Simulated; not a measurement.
Sr2CuO3:

```
CELL_PARAMETERS angstrom
-1.74250 1.95600 6.34400
1.74250 -1.95600 6.34400
1.74250 1.95600 -6.34400
ATOMIC_POSITIONS crystal
Sr 0.85240 0.35240 0.50000
Sr 0.14760 0.64760 0.50000
Cu 0.50000 0.00000 0.50000
O 0.00000 0.00000 0.00000
O 0.65400 0.15400 0.50000
O 0.34600 0.84600 0.50000
```

```yaml
Program: an electronic-structure code
Task: relaxation of cell and atoms
Functional: revPBE
Potentials_or_basis: built-in PAW
Cutoff: "420 eV (not typed: the program's choice for these potentials)"
k_mesh: 10 × 10 × 10
Occupations: fermi-dirac, width 0.05 eV
Spin: no spin polarisation
```

At the start: volume 14.41 Å³/atom.

Question: Where does the relaxation end?

Answer: It ends after 9 steps and the volume is 15.28 Å³/atom (+6.0 %); space group Immm (No. 71, to 0.05 Å).

Step by step:
```
step  energy change (eV)  largest force (eV/Å)  volume (Å³)
   1              0.0000                0.2473        86.49
   2             -0.0423                0.2479        92.77
   3             -0.0767                0.1103        91.65
   4             -0.0797                0.0289        91.31
   5             -0.0802                0.0109        91.40
   6             -0.0804                0.0007        91.38
   7             -0.0970                0.0010        91.38
   8             -0.0966                0.0016        91.67
   9             -0.0973                0.0017        91.67
```

Final structure:
```yaml
crystal:
  lattice:
    - [-1.79040, 2.00509, 6.38383]
    - [1.79040, -2.00509, 6.38383]
    - [1.79040, 2.00509, -6.38383]
  atoms:
    - { symbol: Sr, position: [0.85347, 0.35347, 0.50000] }
    - { symbol: Sr, position: [0.14653, 0.64653, 0.50000] }
    - { symbol: Cu, position: [0.50000, 0.00000, 0.50000] }
    - { symbol: O, position: [0.00000, 0.00000, 0.00000] }
    - { symbol: O, position: [0.65464, 0.15464, 0.50000] }
    - { symbol: O, position: [0.34536, 0.84536, 0.50000] }
```

Caveat: the plane-wave basis is chosen anew once the cell has moved, so the energies of steps on either side of that aren't comparable; the pressure holds a Pulay correction of +0.4 GPa for the finite cutoff; the run has no spin polarisation; the PAW data sets come from PBE, with cores solved anew for the run's functional, which leaves a small shift of forces and pressure.

Time and hardware: the revPBE cell relaxation behind this (6 atoms in its input) needed 1.8 min of wall time on 2 threads of Intel Xeon Platinum 8259CL (Skylake/Cascade Lake), with a peak memory of 0.72 GiB. Launch command: `dft run input.yaml --threads 2 --pin off --max-ram 5632MiB --backend cpu --events-out ev --progress --plain --runs-dir out`. The host was shared, and the program was a development build.
